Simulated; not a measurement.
## Light or heavy electrons for an n-channel?

Plane-wave DFT, PBE, scalar-relativistic PAW potentials, cutoff 420 eV, no spin-orbit coupling; no spin polarisation. Relaxed crystals whose conduction band edge is a single valley at Γ; masses by central differences along the Cartesian axes of the standard setting.

```tsv
crystal	gap (eV)	gap kind	m_x	m_y	m_z (mₑ)
GaP (P6_3mc)	1.29	direct	0.126	0.126	1.17
Si₃N₄ (P6_3/m)	4.25	indirect	1.46	1.46	0.218
InP (F-43m)	0.44	direct	0.039	0.039	0.039
Ga₂O₃ (C2/m)	2.01	indirect	0.22	0.231	0.211
AlN (P6_3mc)	4.03	direct	0.296	0.296	0.282
ZnSe (F-43m)	1.15	direct	0.0906	0.0906	0.0906
```

Q: Take a film 3 nm thick, normal along z, current along x, at 300 K. Work out the injection velocity, the density-of-states capacitance and the confinement shift.

A: For a non-degenerate gas v_T = √(2k_BT/πm_x) = 5.38×10⁶ cm/s ÷ √(m_x/mₑ); one valley with both spins has C_Q = e²√(m_x m_y)/πħ² = 66.9 μF/cm² × √(m_x m_y)/mₑ; hard walls lift the first subband by ħ²π²/(2m_z t²) = 376 meV nm² ÷ (t² m_z/mₑ).
| crystal | v_T (10⁷ cm/s) | C_Q (μF/cm²) | shift (meV) |
| --- | --- | --- | --- |
| GaP (P6_3mc) | 1.52 | 8.4 | 36 |
| Si₃N₄ (P6_3/m) | 0.45 | 97.7 | 192 |
| InP (F-43m) | 2.72 | 2.6 | 1071 |
| Ga₂O₃ (C2/m) | 1.15 | 15.1 | 198 |
| AlN (P6_3mc) | 0.99 | 19.8 | 148 |
| ZnSe (F-43m) | 1.79 | 6.1 | 461 |

Q: With a gate oxide of 1 nm equivalent thickness (3.45 μF/cm²), which gives the most current per gate overdrive in the ballistic limit?

A: The gate capacitance is the series value C_G = 1/(1/C_ox + 1/C_Q), and the current goes as C_G v_T: InP (F-43m) 1.00, ZnSe (F-43m) 0.97, GaP (P6_3mc) 0.92, Ga₂O₃ (C2/m) 0.80, AlN (P6_3mc) 0.72, Si₃N₄ (P6_3/m) 0.37 (relative). For an isotropic mass C_G v_T peaks where C_Q = C_ox, at about 0.05 mₑ. This measure doesn't part those within 10 % of the top value: InP (F-43m), ZnSe (F-43m), GaP (P6_3mc). C_Q is the degenerate value and v_T the non-degenerate one; at high drain bias only forward-going states fill, which halves C_Q, while degeneracy raises the velocity, so values within about 10 % of each other aren't ranked. Scattering and the charge centroid are left out, and so are side valleys, which confinement lifts less and can make the lowest. Members with gaps over 3 eV here are hard to dope and contact. Where the shift is over a third of the gap (InP (F-43m), ZnSe (F-43m)) the band isn't parabolic that far up, so the true shift is smaller and the mass larger. Semilocal functionals give gaps too small and so, as a rule, masses too light.

Cost: about 16 core-minutes for the runs cited, on Arm Neoverse V2, Intel Xeon Processor @ 2.50GHz (Skylake/Cascade Lake), Arm Neoverse V1 and other processors (shared hosts).